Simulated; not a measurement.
# GeS (Cmcm): further runs

One crystal, GeS, is run at these levels: PBEsol, PBE; tasks: single point, equation of state, Born charges and dielectric tensor.

Everything below comes from runs of the program. Logs are shortened: lines on timing, memory, paths and dates and some standing lists are left out, and cuts for length are marked.

## (1) Starting point

The structure is orthorhombic, space group Cmcm (No. 63). Conventional cell: a = 3.868 Å, b = 11.058 Å, c = 3.862 Å, α = 90.00°, β = 90.00°, γ = 90.00°. Ge (site symmetry m2m) has 1 S at 2.35 Å as nearest neighbours. S (site symmetry m2m) has 1 Ge at 2.35 Å as nearest neighbours.

Measurements of this composition are mostly on another form, of space group No. 62.

## (2) Single point, PBEsol, 19.41 Å³/atom (volume scaled by 0.94)

Input file input.yaml:

```yaml
crystal:
  lattice:
    - [1.8946360598, -5.4161294636, 0.0]
    - [1.8946360598, 5.4161294636, 0.0]
    - [0.0, 0.0, 3.7829173508]
  atoms:
    - { symbol: Ge, position: [0.13830015, 0.86169985, 0.25] }
    - { symbol: Ge, position: [0.86169985, 0.13830015, 0.75] }
    - { symbol: S, position: [0.35090328, 0.64909672, 0.25] }
    - { symbol: S, position: [0.64909672, 0.35090328, 0.75] }
hamiltonian:
  xc: pbesol
  pseudopotentials: { kind: paw }
kpoints:
  mp_grid: { grid: [7, 7, 7] }
scf:
  occupations: { method: fermi_dirac, width: 0.05 }
output:
  forces: true
  stress: true
  eigenvalues: true
```

Potentials or basis: built-in PAW.

On the command line:

```console
$ dft run input.yaml --threads 2 --pin off --max-ram 5632MiB --backend cpu --events-out ev --progress --plain --runs-dir out
```

The log of the run:

```text
Warning: RAYON_NUM_THREADS=2 ignored (pool sized by the plan → 2); use --threads N
Engine: dft, x86_64-unknown-linux-gnu
Pseudopotentials: kind: paw
Pseudopotential: Ge, paw, valence charge 14, recommended cutoff 420 eV (normal), Ge.paw
Pseudopotential: S, paw, valence charge 6, recommended cutoff 420 eV (normal), S.paw
Functional definition: PBEsol
  exchange = pbesol_x
  correlation = pbesol_c
Crystal: 4 atoms, lattice volume = 77.638 Å³
Basis set: ecut = 420 eV, 1517 PW (Γ), exchange–correlation on 80×80×54 points (8 copies of the dense FFT grid, shifted against one another)
Bands: 24, of which v1, the nominal top of the filled ones, is band 20 counted from 1 (19 counted from 0)
Symmetry: 8 space group operations
Space group: Cmcm (ITA 63), of the structure as read, at distance tolerance 4.3e-5 Å
k-points: 64 of 343
Non-local potential: Ge, projectors of the file, l = 0: 2, l = 1: 2, l = 2: 3, l = 3: 1
Non-local potential: S, projectors of the file, l = 0: 2, l = 1: 2, l = 2: 2
PAW form: soft (Blöchl's): semilocal exchange-correlation on the pseudo side does not see the compensation charge
PAW frozen core: Ge, regenerated for the run's functional, and the local potential with it (the file was generated under x = pbe(κ = 0.804, μ = 0.2195149727645171), c = pbe(β = 0.06672455060314922))
PAW frozen core: S, regenerated for the run's functional, and the local potential with it (the file was generated under x = pbe(κ = 0.804, μ = 0.2195149727645171), c = pbe(β = 0.06672455060314922))
PAW one-centre angular grid: Ge, 590 points (default); XC on 64 Gauss nodes
PAW one-centre angular grid: S, 110 points (default); XC on 64 Gauss nodes
Initial density: superposition of atomic densities (neutral atoms: chi_scale 0, normalization atom), corrected by the library's trained network
Initial wavefunctions: pseudopotential atomic-orbital guess
Functional: x = pbesol(κ = 0.804, μ = 0.12345679012345678), c = pbesol(β = 0.046)
SCF iter   1: F=—  HF=-10277.832764 eV  |F-HF|=—  |Δ(HF+E_count)|=         —  Δρ=4.45e-3  dr2=2.38e-2  ethr=1.77e-3  ⟨swp⟩=5.4  Hψ=6766  notcnv=0
preconditioner: auto → Resta (q_TF=auto, 2.443 Å⁻¹)  ε∞=3.1  [insulator: Δε(μ)=0.476 eV  Ē_g=18.301 eV  σ=0.050 eV  W_gap=0.98  n_scr=26 (ndim 8)  ℏωp=26.7 eV  f_vac=0.000  D(μ)=0.01/eV (n_scr^D=0)  ε∞_Penn≈3.1]
SCF iter   2: F=—  HF=-10277.825307 eV  |F-HF|=—  |Δ(HF+E_count)|=   7.46e-3  Δρ=1.80e-3  dr2=3.08e-3  ethr=5.94e-5  ⟨swp⟩=2.2  Hψ=2516  notcnv=0
SCF iter   3: F=—  HF=-10277.824897 eV  |F-HF|=—  |Δ(HF+E_count)|=   4.11e-4  Δρ=5.27e-4  dr2=1.91e-4  ethr=7.69e-6  ⟨swp⟩=2.0  Hψ=2675  notcnv=0
SCF iter   4: F=—  HF=-10277.824913 eV  |F-HF|=—  |Δ(HF+E_count)|=   1.69e-5  Δρ=2.28e-4  dr2=3.99e-5  ethr=4.77e-7  ⟨swp⟩=2.0  Hψ=2716  notcnv=0
SCF iter   5: F=—  HF=-10277.824905 eV  |F-HF|=—  |Δ(HF+E_count)|=   8.80e-6  Δρ=5.14e-5  dr2=1.98e-6  ethr=9.97e-8  ⟨swp⟩=2.0  Hψ=2816  notcnv=0
SCF iter   6: F=—  HF=-10277.824906 eV  |F-HF|=—  |Δ(HF+E_count)|=   9.53e-7  Δρ=1.29e-5  dr2=1.18e-7  ethr=4.94e-9  ⟨swp⟩=3.0  Hψ=2834  notcnv=0
SCF iter   7: F=-10277.824906 eV  HF=-10277.824906 eV  |F-HF|=1.11e-9  |Δ(HF+E_count)|=   5.71e-8  Δρ=3.29e-6  dr2=4.81e-9  ethr=2.50e-10  ⟨swp⟩=4.0  Hψ=4839  notcnv=0
SCF 1 converged in 7 iterations: F = -10277.824906 eV  dr2 = 4.81e-9
SCF converged after 7 iterations
Free energy (F): -10277.824906 eV
Harris-Foulkes:  -10277.824906 eV  (|F-HF|=1.11e-9)
Internal energy: -10277.824815 eV  (E = F + TS)
E sigma→0 (E₀):  -10277.824860 eV
Entropy (-TS):   -0.000091 eV (-0.023 meV/atom)
Fermi energy:    8.591522 eV
--- Per-component energies (eV) ---
  E_band       = -276.618824
  E_kinetic    = 434.318098
  E_local      = -5069.017619  (includes V_loc(G=0)·N_el)
  E_nonlocal   = 889.224493
  E_hartree    = 2195.494654
  E_xc         = -342.851716
  E_vxc        = -304.683487  (∫ρ·V_xc dr)
  E_paw        = -5116.332058  (= ΣΔE_a)
  E_vpaw       = -617.446027  (= ΣTr[D̂ρ^β])
  E_aug_tail   = 0.000622  (compensation charges beyond the density's cutoff)
  E_ewald      = -3270.621062
  E_core_change = 1.959771  (= ΣΔE_core)
  E_smearing   = -0.000091  (= −TS)
  E_closure    = -0.000000  (closes the sum)
  Σ components = -10277.824906   (vs F -10277.824906, Δ=0.00e0)
--- Forces (eV/Å), atoms counted from 1 ---
  atom   1  Ge     0.00000000     0.59182969     0.00000000
  atom   2  Ge     0.00000000    -0.59182969     0.00000000
  atom   3  S      0.00000000    -0.58992907     0.00000000
  atom   4  S      0.00000000     0.58992907     0.00000000
  max |Σ_I F_I| component: 0.00e0 eV/Å
--- Stress (GPa, compression-positive) ---
        1.750528       0.000000       0.000000
        0.000000       3.893409       0.000000
        0.000000       0.000000       1.622941
  P = ⅓ Tr σ = 2.4223 GPa (24.223 kbar)
--- Band table (eV; the first three rows and the last of 64) ---
  k-point 0: bands = ["-16.2070", "-16.2036", "-16.2023", "-16.1984", "-16.1701", "-16.1527", "-16.1512", "-16.1469", "-16.1379", "-16.1315", "-6.8433", "-4.1175", "1.0046", "2.2515", "3.6486", "4.0074", "4.2596", "5.8206", "6.3359", "7.8499", "11.6139", "12.8868", "13.3929", "13.4407"]
  k-point 1: bands = ["-16.2054", "-16.2044", "-16.2012", "-16.1998", "-16.1684", "-16.1522", "-16.1512", "-16.1462", "-16.1381", "-16.1331", "-6.6830", "-4.1102", "0.4868", "2.3755", "3.0223", "4.4017", "4.4400", "5.9571", "6.7865", "7.6111", "11.8939", "12.0485", "12.2197", "13.2117"]
  k-point 2: bands = ["-16.2062", "-16.2031", "-16.2019", "-16.1991", "-16.1638", "-16.1517", "-16.1505", "-16.1444", "-16.1389", "-16.1373", "-6.2188", "-4.2325", "-0.2257", "1.6419", "2.9928", "4.8994", "4.9576", "6.2686", "7.1388", "7.6002", "10.4046", "10.5207", "11.5299", "11.7877"]
  k-point 63: bands = ["-16.2069", "-16.2054", "-16.1989", "-16.1975", "-16.1609", "-16.1571", "-16.1433", "-16.1423", "-16.1409", "-16.1400", "-5.3641", "-4.7307", "-0.8912", "-0.1680", "5.5185", "5.5923", "5.8465", "6.3118", "7.2754", "8.0225", "9.9132", "10.0897", "10.5878", "10.8533"]
```

Wall time 2.1 s (2 threads of Intel Xeon Platinum 8488C (Sapphire Rapids), shared host); peak memory 0.47 GiB.

Results:

```yaml
Free_energy: -10277.8249 eV
Pressure: 2.4 GPa
Largest_force: 0.592 eV/Å
Band_gap_on_the_k_mesh: 0.49 eV, indirect (least direct gap 1.19 eV)
```

Caveat: odd divisions of the mesh miss points on the zone boundary, where band edges often lie, so the gap on the mesh can be too wide; the PAW data sets come from PBE, with cores solved anew for the run's functional, which leaves a small shift of forces and pressure.

## (3) Single point, PBEsol, 19.82 Å³/atom (volume scaled by 0.96)

input.yaml: that of step 2 with these lines changed.

```diff
@@ -2,5 +2,5 @@
   lattice:
-    - [1.8946360598, -5.4161294636, 0.0]
-    - [1.8946360598, 5.4161294636, 0.0]
-    - [0.0, 0.0, 3.7829173508]
+    - [1.9079790069, -5.4542724771, 0.0]
+    - [1.9079790069, 5.4542724771, 0.0]
+    - [0.0, 0.0, 3.8095584916]
   atoms:
```

Potentials or basis: built-in PAW.

On the command line:

```console
$ dft run input.yaml --threads 2 --pin off --max-ram 5632MiB --backend cpu --events-out ev --progress --plain --runs-dir out
```

Wall time 2.2 s (2 threads of Intel Xeon Platinum 8488C (Sapphire Rapids), shared host); peak memory 0.47 GiB.

It converged, with:

- Free energy: -10277.8417 eV
- Pressure: 0.9 GPa
- Largest force: 0.438 eV/Å
- Band gap on the k mesh: 0.57 eV, indirect (least direct gap 1.25 eV)

Caveat: odd divisions of the mesh miss points on the zone boundary, where band edges often lie, so the gap on the mesh can be too wide; the PAW data sets come from PBE, with cores solved anew for the run's functional, which leaves a small shift of forces and pressure.

## (4) Single point, PBEsol, 20.24 Å³/atom (volume scaled by 0.98)

input.yaml: that of step 3 with these lines changed.

```diff
@@ -2,5 +2,5 @@
   lattice:
-    - [1.9079790069, -5.4542724771, 0.0]
-    - [1.9079790069, 5.4542724771, 0.0]
-    - [0.0, 0.0, 3.8095584916]
+    - [1.9211378987, -5.4918893381, 0.0]
+    - [1.9211378987, 5.4918893381, 0.0]
+    - [0.0, 0.0, 3.8358321391]
   atoms:
```

On the command line:

```console
$ dft run input.yaml --threads 2 --pin off --max-ram 5632MiB --backend cpu --events-out ev --progress --plain --runs-dir out
```

Wall time 2.3 s (2 threads of Intel Xeon Platinum 8488C (Sapphire Rapids), shared host); peak memory 0.48 GiB.

It converged, with:

- Free energy: -10277.8431 eV
- Pressure: -0.6 GPa
- Largest force: 0.299 eV/Å
- Band gap on the k mesh: 0.64 eV, indirect (least direct gap 1.28 eV)

Caveat: odd divisions of the mesh miss points on the zone boundary, where band edges often lie, so the gap on the mesh can be too wide; the PAW data sets come from PBE, with cores solved anew for the run's functional, which leaves a small shift of forces and pressure.

## (5) Single point, PBEsol, 20.65 Å³/atom

input.yaml: that of step 4 with these lines changed.

```diff
@@ -2,5 +2,5 @@
   lattice:
-    - [1.9211378987, -5.4918893381, 0.0]
-    - [1.9211378987, 5.4918893381, 0.0]
-    - [0.0, 0.0, 3.8358321391]
+    - [1.9341189539, -5.5289978241, 0.0]
+    - [1.9341189539, 5.5289978241, 0.0]
+    - [0.0, 0.0, 3.86175071]
   atoms:
```

On the command line:

```console
$ dft run input.yaml --threads 2 --pin off --max-ram 5632MiB --backend cpu --events-out ev --progress --plain --runs-dir out
```

It took 2.3 s on 2 threads of Intel Xeon Platinum 8488C (Sapphire Rapids), shared host; peak memory 0.47 GiB.

Results (log left out):

- Free energy: -10277.8308 eV
- Pressure: -1.8 GPa
- Largest force: 0.169 eV/Å
- Band gap on the k mesh: 0.72 eV, indirect (least direct gap 1.31 eV)

Caveat: odd divisions of the mesh miss points on the zone boundary, where band edges often lie, so the gap on the mesh can be too wide; the PAW data sets come from PBE, with cores solved anew for the run's functional, which leaves a small shift of forces and pressure.

## (6) Single point, PBEsol, 21.06 Å³/atom (volume scaled by 1.02)

input.yaml: that of step 5 with these lines changed.

```diff
@@ -2,5 +2,5 @@
   lattice:
-    - [1.9341189539, -5.5289978241, 0.0]
-    - [1.9341189539, 5.5289978241, 0.0]
-    - [0.0, 0.0, 3.86175071]
+    - [1.946928062, -5.5656147708, 0.0]
+    - [1.946928062, 5.5656147708, 0.0]
+    - [0.0, 0.0, 3.8873259633]
   atoms:
```

Potentials or basis: built-in PAW.

On the command line:

```console
$ dft run input.yaml --threads 2 --pin off --max-ram 5632MiB --backend cpu --events-out ev --progress --plain --runs-dir out
```

Run time: 2.9 s. Hardware: 2 threads of Intel Xeon Platinum 8488C (Sapphire Rapids), shared host; peak memory 0.49 GiB.

Results (log left out):

```yaml
Free_energy: -10277.8060 eV
Pressure: -3.0 GPa
Largest_force: 0.049 eV/Å
Band_gap_on_the_k_mesh: 0.78 eV, indirect (least direct gap 1.34 eV)
```

Caveat: odd divisions of the mesh miss points on the zone boundary, where band edges often lie, so the gap on the mesh can be too wide; the PAW data sets come from PBE, with cores solved anew for the run's functional, which leaves a small shift of forces and pressure.

## (7) Single point, PBEsol, 21.47 Å³/atom (volume scaled by 1.04)

input.yaml: that of step 6 with these lines changed.

```diff
@@ -2,5 +2,5 @@
   lattice:
-    - [1.946928062, -5.5656147708, 0.0]
-    - [1.946928062, 5.5656147708, 0.0]
-    - [0.0, 0.0, 3.8873259633]
+    - [1.9595708063, -5.6017561392, 0.0]
+    - [1.9595708063, 5.6017561392, 0.0]
+    - [0.0, 0.0, 3.912569047]
   atoms:
```

On the command line:

```console
$ dft run input.yaml --threads 2 --pin off --max-ram 5632MiB --backend cpu --events-out ev --progress --plain --runs-dir out
```

It took 3 s on 2 threads of Intel Xeon Platinum 8488C (Sapphire Rapids), shared host; peak memory 0.48 GiB.

It converged, with:

```yaml
Free_energy: -10277.7700 eV
Pressure: -4.0 GPa
Largest_force: 0.174 eV/Å
Band_gap_on_the_k_mesh: 0.85 eV, indirect (least direct gap 1.37 eV)
```

Caveat: odd divisions of the mesh miss points on the zone boundary, where band edges often lie, so the gap on the mesh can be too wide; the PAW data sets come from PBE, with cores solved anew for the run's functional, which leaves a small shift of forces and pressure.

## (8) Single point, PBEsol, 21.89 Å³/atom (volume scaled by 1.06)

input.yaml: that of step 7 with these lines changed.

```diff
@@ -2,5 +2,5 @@
   lattice:
-    - [1.9595708063, -5.6017561392, 0.0]
-    - [1.9595708063, 5.6017561392, 0.0]
-    - [0.0, 0.0, 3.912569047]
+    - [1.9720524855, -5.6374370766, 0.0]
+    - [1.9720524855, 5.6374370766, 0.0]
+    - [0.0, 0.0, 3.9374905409]
   atoms:
```

On the command line:

```console
$ dft run input.yaml --threads 2 --pin off --max-ram 5632MiB --backend cpu --events-out ev --progress --plain --runs-dir out
```

It took 2.2 s on 2 threads of Intel Xeon Platinum 8488C (Sapphire Rapids), shared host; peak memory 0.48 GiB.

It converged, with:

```yaml
Free_energy: -10277.7238 eV
Pressure: -4.9 GPa
Largest_force: 0.299 eV/Å
Band_gap_on_the_k_mesh: 0.91 eV, indirect (least direct gap 1.39 eV)
```

Caveat: odd divisions of the mesh miss points on the zone boundary, where band edges often lie, so the gap on the mesh can be too wide; the PAW data sets come from PBE, with cores solved anew for the run's functional, which leaves a small shift of forces and pressure.

## (9) Equation of state, PBEsol

Potentials or basis: built-in PAW.

No new run: the results of the series are fitted here.

What came out:

| Item | Value |
| --- | --- |
| Equilibrium volume | 20.07 Å³/atom |
| Bulk modulus at fixed shape and positions | 68 GPa |
| Pressure derivative of the bulk modulus | 4.0 |

Energy against volume, from the lowest point:
| volume (Å³/atom) | energy (meV/atom) |
| --- | --- |
| 19.409 | 4.56 |
| 19.822 | 0.37 |
| 20.235 | 0.00 |
| 20.648 | 3.09 |
| 21.061 | 9.28 |
| 21.474 | 18.29 |
| 21.887 | 29.83 |

Caveat: the cell was scaled at fixed shape and fractional positions, which overstates the stiffness of a crystal with free parameters, most of all of layers and chains.

(Part 1 of 2 ends here.)
